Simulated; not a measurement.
# Pt2W: a single-point run

The task is a single-point run on Pt2W. The structure is shown as the input types it.

Computed with an electronic-structure code (DFT, PBE, norm-conserving pseudopotentials, the program's default files, scalar-relativistic, unless a step's input says otherwise).

3 further runs of the same task are left out: 3 that didn't finish. Runs told in other sessions of the task aren't counted.

### 1 The structure to begin with

Symmetry: Immm, No. 71, orthorhombic system. The conventional cell has a = 2.773 Å, b = 3.964 Å, c = 8.307 Å, α = 90.00°, β = 90.00°, γ = 90.00°. Pt (site symmetry mm2) has 1 Pt at 2.06 Å and 4 W at 2.63 Å in its first shell of neighbours. Around W (site symmetry mmm) lie 8 Pt at 2.63 Å and 2 W at 2.77 Å.

As a file:

```
CELL_PARAMETERS angstrom
-1.38637 1.98220 4.15326
1.38637 -1.98220 4.15326
1.38637 1.98220 -4.15326
ATOMIC_POSITIONS crystal
Pt 0.62405 0.62405 0.00000
Pt 0.37595 0.37595 0.00000
W 0.00000 0.00000 0.00000
```

### 2 Running it

Input file input.yaml:

```yaml
crystal:
  lattice:
    - [-1.38636625, 1.98220299, 4.153262805]
    - [1.38636625, -1.98220299, 4.153262805]
    - [1.38636625, 1.98220299, -4.153262805]
  atoms:
    - { symbol: Pt, position: [0.624050772, 0.624050772, 0.0] }
    - { symbol: Pt, position: [0.375949228, 0.375949228, 0.0] }
    - { symbol: W, position: [0.0, 0.0, 0.0] }
kpoints:
  mp_grid: { grid: [13, 13, 13] }
scf:
  occupations: { method: fermi_dirac, width: 0.05 }
  max_iter: 75
hamiltonian:
  xc: pbe
  pseudopotentials: { kind: nc }
output:
  forces: true
  stress: true
  eigenvalues: true
  populations: true
basis:
  ecutrho_ratio: 2
```

Launch:

```
dft run input.yaml --threads 1 --pin off --max-ram 3072MiB --backend cpu --events-out ev --progress --plain --runs-dir out
```

Log, shortened:

```text
Warning: basis.ecutrho_ratio = 2 (ecutrho = 2285.756444 eV) is below the records' recommended 4571.512889 eV
settings of this run that can trade accuracy for cost: basis.ecutrho_ratio < 4. Do not mix this run's numbers with those of runs without the same settings; the input reference describes each key
[...]
Pseudopotentials: kind: nc
Pseudopotential: Pt, nc, valence charge 18, recommended cutoff 1142.878222 eV (normal), Pt.nc.paw
Pseudopotential: W, nc, valence charge 14, recommended cutoff 1006.821291 eV (normal), W.nc.paw (PseudoDojo's, or run here from an input of PseudoDojo's: the run reads no file of this project's for it)
Functional definition: PBE
[...]
Crystal: 3 atoms, lattice volume = 45.654 Å³
Basis set: ecut = 1142.878222 eV, 4011 PW (Γ), FFT grids on a1+a3, a2+a3, a3, exchange–correlation on 80×60×96 points (8 copies of the dense FFT grid, shifted against one another)
Bands: 30, of which v1, the nominal top of the filled ones, is band 25 counted from 1 (24 counted from 0)
Symmetry: 8 space group operations
Space group: Immm (ITA 71), of the structure as read, at distance tolerance 3.6e-5 Å
k-points: 343 of 2197
[...]
SCF iter   1: F=—  HF=-9162.292628 eV  |F-HF|=—  |Δ(HF+E_count)|=         —  Δρ=1.16e-1  dr2=8.92e0  ethr=3.10e-3  ⟨swp⟩=6.3  Hψ=43624  notcnv=0
[...]
SCF iter   8: F=-9160.772941 eV  HF=-9160.772941 eV  |F-HF|=5.63e-8  |Δ(HF+E_count)|=   2.50e-8  Δρ=1.35e-5  dr2=7.94e-8  ethr=2.00e-10  ⟨swp⟩=8.3  Hψ=58568  notcnv=0
[...]
SCF converged after 8 iterations
Free energy (F): -9160.772941 eV
[...]
E sigma→0 (E₀):  -9160.764188 eV
Entropy (-TS):   -0.017505 eV (-5.835 meV/atom)
Fermi energy:    23.834470 eV
[...]
--- Forces (eV/Å), atoms counted from 1 ---
  atom   1  Pt     0.00000000     0.00000000    22.95857516
  atom   2  Pt     0.00000000     0.00000000   -22.95857516
  atom   3  W      0.00000000     0.00000000     0.00000000
[...]
--- Stress (GPa, compression-positive) ---
       19.137238       0.000000       0.000000
        0.000000      28.068229       0.000000
        0.000000       0.000000     146.866447
  P = ⅓ Tr σ = 64.6906 GPa (646.906 kbar)
--- Band table (eV; the first three rows and the last of 343) ---
[...]
--- Löwdin populations: 3 sites ---
  site symbol       q [e]
     0     Pt     17.7546
     1     Pt     17.7546
     2      W     14.0518
  spilling = 0.008781 (of n_electrons = 50.000000)
settings of this run that can trade accuracy for cost: basis.ecutrho_ratio < 4. Do not mix this run's numbers with those of runs without the same settings; the input reference describes each key
```

Run time: 2.2 min. Hardware: 1 thread of AMD EPYC 7R13 (Zen 3), shared host; peak memory 1.4 GiB.

### 3 A second look at the input

This run ends as converged, with warnings (cutoff below recommended). It gives a pressure of 65 GPa and a largest force of 23.0 eV/Å, which is large; a structure far from rest gives such values too, whatever the setting.

Look at the input: basis.ecutrho_ratio is 2. What could go wrong: density grid too coarse. The run converged, but that does not make its result sound.

Run again and compare: delete basis.ecutrho_ratio (the default then holds).

### 4 Second run, to compare

Other changes include scf.max_iter.

Edit input.yaml of step 2 so:

```diff
@@ -13,3 +13,2 @@
   occupations: { method: fermi_dirac, width: 0.05 }
-  max_iter: 75
 hamiltonian:
@@ -22,3 +21 @@
   populations: true
-basis:
-  ecutrho_ratio: 2
```

Launch:

```
dft run input.yaml --threads 1 --pin off --max-ram 3072MiB --backend cpu --events-out ev --progress --plain --runs-dir out
```

The main lines of its log:

```text
[...]
Basis set: ecut = 1142.878222 eV, 4011 PW (Γ), FFT grids on a1+a3, a2+a3, a3, exchange–correlation on 90×64×108 points (8 copies of the dense FFT grid, shifted against one another)
[...]
k-points: 343 of 2197
[...]
SCF iter   1: F=—  HF=-9162.292604 eV  |F-HF|=—  |Δ(HF+E_count)|=         —  Δρ=1.16e-1  dr2=8.92e0  ethr=3.10e-3  ⟨swp⟩=6.3  Hψ=43610  notcnv=0
preconditioner: auto → Kerker (q_TF=auto, 2.770 Å⁻¹)  [metal: Δε(μ)=0.005 eV  Ē_g=7.016 eV  σ=0.050 eV  W_gap=0.02  n_scr=18 (ndim 8)  ℏωp=28.0 eV  f_vac=0.000  D(μ)=3.38/eV (n_scr^D=38)]
SCF iter   2: F=—  HF=-9160.993347 eV  |F-HF|=—  |Δ(HF+E_count)|=    1.30e0  Δρ=4.39e-2  dr2=8.07e-1  ethr=3.10e-3  ⟨swp⟩=3.0  Hψ=20171  notcnv=0  defer=16
[...]
SCF iter   7: F=—  HF=-9160.772824 eV  |F-HF|=—  |Δ(HF+E_count)|=   7.30e-6  Δρ=5.51e-5  dr2=7.49e-7  ethr=8.38e-8  ⟨swp⟩=2.3  Hψ=17297  notcnv=0  defer=16
SCF iter   8: F=-9160.772824 eV  HF=-9160.772824 eV  |F-HF|=4.70e-8  |Δ(HF+E_count)|=   1.84e-8  Δρ=1.28e-5  dr2=6.89e-8  ethr=2.00e-10  ⟨swp⟩=8.3  Hψ=58505  notcnv=0
[...]
SCF converged after 8 iterations
Free energy (F): -9160.772824 eV
[...]
E sigma→0 (E₀):  -9160.764072 eV
[...]
Fermi energy:    23.834470 eV
[...]
  P = ⅓ Tr σ = 64.6909 GPa (646.909 kbar)
[...]
```

Wall time 73 s (1 thread of AMD EPYC 7R13 (Zen 3), shared host); peak memory 1.3 GiB.

| run | ending | energy change | pressure (GPa) | gap (eV) | force (eV/Å) | cycles | time |
| --- | --- | --- | --- | --- | --- | --- | --- |
| first try | converged | 0.0 meV/atom | 64.7 | 0.00 | 22.96 | 8 | 2.2 min |
| second try | converged | 0 | 64.7 | 0.00 | 22.96 | 8 | 73 s |

### 5 Results

| quantity | value |
| --- | --- |
| first try | converged, 8 SCF cycles |
| setting under test | ecutrho_ratio 2 |
| second try | converged, 8 SCF cycles |
| energy (zero set by the potentials) | -9160.7728 eV |
| pressure | 64.69 GPa |
| gap on the mesh | none (metal on this mesh) |
| largest force | 22.959 eV/Å |

What this shows: Both runs end at the same energy: the doubtful setting did not spoil the result here. The largest force in the second run is 22.959 eV/Å, so the atoms are not at their relaxed places. The structure is not at rest: the sound run finds 65 GPa, so these are no properties of the relaxed crystal. 
